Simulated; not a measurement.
## All-electron card of BaAgBi

```
Ba Ag Bi
1.0
     4.94230    0.00000    0.00000
    -2.47115    4.28016    0.00000
     0.00000    0.00000    9.12510
Ba Ag Bi
2 2 2
Cartesian
  0.0000 0.0000 0.0000
  0.0000 0.0000 4.5625
  0.0000 2.8534 2.2813
  2.4712 1.4267 6.8438
  0.0000 2.8534 6.8438
  2.4712 1.4267 2.2813
```

Atoms are numbered in the order listed.

The cell is a measured one (Crystallography Open Database entry 2200912); the temperature and pressure of the measurement aren't taken into account, and nothing was relaxed.

Spin–orbit coupling is left out, though it moves levels of the heavy atoms by tenths of an eV or more.

Levels of theory: DFT, PBE, all-electron LAPW, scalar-relativistic; DFT, PBE, PAW with the program's default frozen-core files, scalar-relativistic.

For LAPW: a Γ-centred 7×7×4 k mesh, Fermi–Dirac smearing of 0.08 eV, basis error target 1 meV/atom, no spin polarisation. PAW takes a cutoff of 420 eV at this cell. The runs share mesh, smearing and spin set-up. Values come from LAPW unless marked.

```yaml
Pressure_at_this_cell: 22.9 kbar
Band_gap: none at this level of theory (metallic, semimetallic, or a small gap that the functional closes)
Stress_xx_yy_zz_compression_positive: 2.49, 2.49, 1.90 GPa
Density_of_states_at_the_Fermi_level_0.2_eV_bin: 0.02 states/eV per cell
Löwdin_charges_with_0.87_e_of_the_cell_spilling_out_of_the_atomic_basis_so_their_sizes_and_signs_hang_on_that_basis: Ba1 1.55, Ag3 0.25, Bi5 -1.37 e
Bader_charges_from_the_PAW_run: Ba1 +1.24, Ag3 -0.42, Bi5 -0.82 e
Volume_per_atom: 32.17 Å³
```

Time and hardware: of two timed runs behind this (inputs of 6 atoms), the shorter needed 36 s of wall time and the longer 2.2 min, on 2 threads (processor not recorded). The program was a development build.
